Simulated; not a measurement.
Sn2Ir:

```
Ir Sn
1.0
     0.00000    3.16900    3.16900
     3.16900    0.00000    3.16900
     3.16900    3.16900    0.00000
Ir Sn
1 2
Cartesian
  0.0000 0.0000 0.0000
  4.7535 4.7535 4.7535
  1.5845 1.5845 1.5845
```

* Program: an electronic-structure code
* Task: relaxation of cell and atoms
* Functional: revPBE
* Potentials or basis: built-in PAW
* Cutoff: 420 eV (not typed: the program's choice for these potentials)
* k mesh: 7 × 7 × 7
* Occupations: fermi-dirac, width 0.05 eV
* Spin: no spin polarisation

At the start: volume 21.22 Å³/atom.

Where does the relaxation end?

It ends after 5 steps and the volume is 22.49 Å³/atom (+6.0 %); space group Fm-3m (No. 225, to 0.05 Å).

Step by step:
```csv
step,energy change (eV),largest force (eV/Å),volume (Å³)
1,0.0000,0.0000,63.65
2,-0.0729,0.0000,68.18
3,-0.0754,0.0000,67.53
4,-0.0755,0.0000,67.48
5,-0.0775,0.0000,67.48
```

Final structure:
```
CELL_PARAMETERS angstrom
0.00000 3.23137 3.23137
3.23137 0.00000 3.23137
3.23137 3.23137 0.00000
ATOMIC_POSITIONS crystal
Ir 0.00000 0.00000 0.00000
Sn 0.75000 0.75000 0.75000
Sn 0.25000 0.25000 0.25000
```

Caveat: the plane-wave basis is chosen anew once the cell has moved, so the energies of steps on either side of that aren't comparable; the PAW data sets come from PBE, with cores solved anew for the run's functional, which leaves a small shift of forces and pressure.

A run of the revPBE cell relaxation behind this (3 atoms in its input) needed 9.3 s of wall time on one thread of Intel Xeon at 2.3 GHz, with a peak memory of 0.4 GiB. Command: `dft run input.yaml --threads 1 --pin off --max-ram 3584MiB --backend cpu --events-out ev --progress --plain --runs-dir out`. The host was shared, so the time is rough. The program was a development build.
